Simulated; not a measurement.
Space group Pmmn:1 (No. 59). a = 2.875 Å, b = 4.654 Å, c = 4.052 Å, α = 90.00°, β = 90.00°, γ = 90.00°
```tsv
atom	site	symmetry	x	y	z
B	4e	m..	0.0000	0.8043	0.3637
Ru	2a	mm2	0.0000	0.0000	0.8481
```

Equation of state of this B2Ru structure (not necessarily the ground state), with shape and atoms relaxed at each volume where symmetry leaves them free. It has no gap at any of these volumes. Computed with DFT PBE, scalar-relativistic, plane waves, PAW.

Plane waves to 420 eV, a k mesh through Γ of 14×8×10 on the computed 6-atom cell and Gaussian smearing (0.10 eV); no spin polarisation.

```
V (Å³/atom)  E − E(largest V) (meV/atom)  P (GPa)
      7.951                        75.93    47.23
      8.223                         8.85    32.50
      8.494                       -35.20    19.92
      8.765                       -59.56     9.18
      9.036                       -67.12     0.01
      9.307                       -60.33    -7.83
      9.578                       -41.30   -14.50
      9.939                         0.00   -21.86
```

Question: Fit a third-order Birch–Murnaghan equation, E = E0 + (9V0B0/16)·[(x − 1)³B0' + (x − 1)²(6 − 4x)] with x = (V0/V)^(2/3), to E(V).

Answer: V0 = 9.04 Å³/atom, B0 = 282 GPa, B0' = 4.2.

It was relaxed from a cell as deposited in COD.

Time and hardware: one of the runs behind this, the PBE cell relaxation (6 atoms in its input), took 2.7 min of wall time on one thread of Intel Xeon at 2.5 GHz (Skylake/Cascade Lake), with a peak memory of 0.57 GiB. Command: `dft run input.yaml --threads 1 --pin off --max-ram 2560MiB --backend cpu --events-out ev --progress --plain --runs-dir out`. The host was shared, and the program was a development build.
